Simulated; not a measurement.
TaC:

```
Ta C
1.0
     0.00000    2.22300    2.22300
     2.22300    0.00000    2.22300
     2.22300    2.22300    0.00000
Ta C
1 1
Direct
  0.00000 0.00000 0.00000
  0.50000 0.50000 0.50000
```

Base run:

```yaml
Program: an electronic-structure code
Functional: r2SCAN
Potentials_or_basis: built-in PAW
Cutoff: "500 eV (not typed: the program's choice for these potentials)"
k_mesh: 10 × 10 × 10
Occupations: fermi-dirac, width 0.05 eV
Spin: no spin polarisation
```

Its results: band gap on the k mesh none (metal or under the smearing width); pressure 3.6 GPa.

After a change of settings the same cell gave: band gap on the k mesh none (metal or under the smearing width); pressure 17.2 GPa. Which change was it?
A. functional from r2SCAN to PBE; cutoff from 500 eV (not typed: the program's choice for these potentials) to 420 eV (not typed: the program's choice for these potentials); occupations from fermi-dirac, width 0.05 eV to gaussian, width 0.03 eV
B. functional from r2SCAN to HSE03; cutoff from 500 eV (not typed: the program's choice for these potentials) to 420 eV (not typed: the program's choice for these potentials); k mesh from 10 × 10 × 10 to 5 × 5 × 5
C. functional from r2SCAN to BLYP; cutoff from 500 eV (not typed: the program's choice for these potentials) to 420 eV (not typed: the program's choice for these potentials)

C.

Caveats: spin-orbit coupling is left out, which moves the levels of the heavy elements; the PAW data sets come from PBE, with cores solved anew for the run's functional, which leaves a small shift of forces and pressure; so large a pressure means that the cell lies far from this level's equilibrium, or that cutoff or potentials fall short (some runs).

Wall time of the runs with 2 atoms in the input: PBE single point (3 runs), 0.56 to 0.69 s each; BLYP band structure, 1.5 s; r2SCAN band structure, 3.2 s; HSE03 band structure, 55 s. They ran on 2 threads of Arm Neoverse V1 or Arm Neoverse V2. Launch command: `dft run input.yaml --threads 2 --pin off --max-ram 5632MiB --backend cpu --events-out ev --progress --plain --runs-dir out`. This isn't a like-for-like benchmark. The hosts were shared, and the program was a development build.
